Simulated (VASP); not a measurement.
## MoSe2: relaxation of cell and atoms with PBE

The system is MoSe2, a slab with vacuum.

```
Se Mo
1.0
     3.28800    0.00000    0.00000
    -1.64400    2.84749    0.00000
     0.00000    0.00000   27.67500
Se Mo
4 2
Direct
  0.33333 0.66667 0.32520
  0.33333 0.66667 0.44173
  0.66667 0.33333 0.55827
  0.66667 0.33333 0.67480
  0.66667 0.33333 0.38347
  0.33333 0.66667 0.61653
```

| Property | Result |
| --- | --- |
| Program | VASP 6.6.1 |
| Task | relaxation of cell and atoms |
| Functional | PBE |
| Potentials or basis | VASP PAW PBE potentials, release 64 (Se, Mo_sv) |
| Cutoff | 600 eV |
| k mesh | 12 × 12 × 1 |
| Occupations | gaussian, width 0.03 eV |
| Spin | no spin polarisation |
| Further INCAR settings | ALGO = Normal; EDIFF = 1e-06; IBRION = 2; EDIFFG = -0.01; NSW = 90; ISIF = 3 |

| Quantity | Value |
| --- | --- |
| Relaxed volume | 44.07 Å³/atom |
| Relaxed cell | a = 3.321 Å, b = 3.321 Å, c = 27.675 Å, α = 90.00°, β = 90.00°, γ = 120.00° |
| Space group after relaxing (to 0.05 Å) | P-3m1 (No. 164) |
| Energy gained by relaxing | 36.6 meV/atom |
| Ionic steps | 64 |
| Largest force after relaxing | 0.007 eV/Å |
| Band gap on the k mesh | 1.44 eV, direct |

Forces on the atoms (eV/Å):
```
Se   0.000  0.000  0.000
Se   0.000  0.000  0.004
Se   0.000  0.000 -0.004
Se   0.000  0.000  0.000
Mo   0.000  0.000 -0.007
Mo   0.000  0.000  0.007
```

Step by step:
| step | energy change (eV) | largest force (eV/Å) | pressure (GPa) | volume (Å³) |
| --- | --- | --- | --- | --- |
| 1 | 0.0000 | 1.2358 | 3.70 | 259.11 |
| 3 | -0.1594 | 0.2739 | 0.18 | 269.51 |
| 5 | -0.1769 | 0.0566 | 0.20 | 265.25 |
| 7 | -0.1778 | 0.0607 | 0.18 | 265.16 |
| 9 | -0.1833 | 0.1310 | -0.11 | 265.90 |
| 11 | -0.1852 | 0.2362 | -0.49 | 266.88 |
| 13 | -0.1862 | 0.2337 | -0.47 | 266.81 |
| 15 | -0.1900 | 0.2253 | -0.45 | 266.53 |
| 17 | -0.2018 | 0.1898 | -0.34 | 265.40 |
| 19 | -0.2101 | 0.1559 | 0.22 | 260.94 |
| 21 | -0.2153 | 0.1058 | -0.02 | 263.06 |
| 23 | -0.2188 | 0.0372 | 0.07 | 264.46 |
| 25 | -0.2188 | 0.0163 | 0.03 | 264.56 |
| 27 | -0.2188 | 0.0147 | 0.02 | 264.56 |
| 29 | -0.2189 | 0.0140 | 0.03 | 264.37 |
| 31 | -0.2189 | 0.0167 | 0.03 | 264.27 |
| 33 | -0.2189 | 0.0143 | 0.01 | 264.28 |
| 35 | -0.2189 | 0.0178 | -0.01 | 264.30 |
| 37 | -0.2189 | 0.0185 | -0.01 | 264.30 |
| 39 | -0.2190 | 0.0168 | -0.01 | 264.36 |
| 41 | -0.2191 | 0.0454 | -0.03 | 264.65 |
| 43 | -0.2192 | 0.0356 | -0.02 | 264.66 |
| 45 | -0.2193 | 0.0329 | 0.03 | 264.67 |
| 47 | -0.2193 | 0.0285 | 0.03 | 264.67 |
| 49 | -0.2193 | 0.0277 | 0.03 | 264.67 |
| 51 | -0.2194 | 0.0271 | 0.02 | 264.62 |
| 53 | -0.2196 | 0.0399 | 0.01 | 264.39 |
| 55 | -0.2196 | 0.0537 | -0.01 | 264.30 |
| 57 | -0.2197 | 0.0383 | -0.01 | 264.24 |
| 59 | -0.2197 | 0.0291 | -0.02 | 264.14 |
| 61 | -0.2198 | 0.0164 | -0.01 | 264.24 |
| 63 | -0.2198 | 0.0239 | 0.00 | 264.34 |
| 64 | -0.2199 | 0.0068 | 0.01 | 264.39 |

Final structure:
```
Se Mo
1.0
     3.32136    0.00000    0.00000
    -1.66068    2.87638    0.00000
     0.00000    0.00000   27.67500
Se Mo
4 2
Direct
  0.33333 0.66667 0.30605
  0.33333 0.66667 0.42677
  0.66667 0.33333 0.57323
  0.66667 0.33333 0.69395
  0.66667 0.33333 0.36641
  0.33333 0.66667 0.63359
```

Levels at points of the mesh, in eV from the valence-band top:
| k point | band 22 | band 23 | band 24 | band 25 | band 26 | band 27 | band 28 | band 29 | band 30 | band 31 |
| --- | --- | --- | --- | --- | --- | --- | --- | --- | --- | --- |
| (0.00, 0.00, 0.00) | -1.16 | -1.16 | -1.16 | -0.37 | -0.10 | 2.81 | 2.81 | 2.81 | 2.81 | 3.04 |
| (0.50, 0.00, 0.00) | -1.87 | -0.71 | -0.70 | -0.70 | -0.68 | 1.85 | 1.85 | 2.24 | 2.30 | 3.36 |

Wall time 38 min on 2 MPI ranks on AMD EPYC 9R45 (Zen 5), on a shared host, peak memory 0.53 GiB a rank.

PBE usually gives volumes a little too large and moduli too small. Zero-point motion and thermal expansion aren't in these numbers.
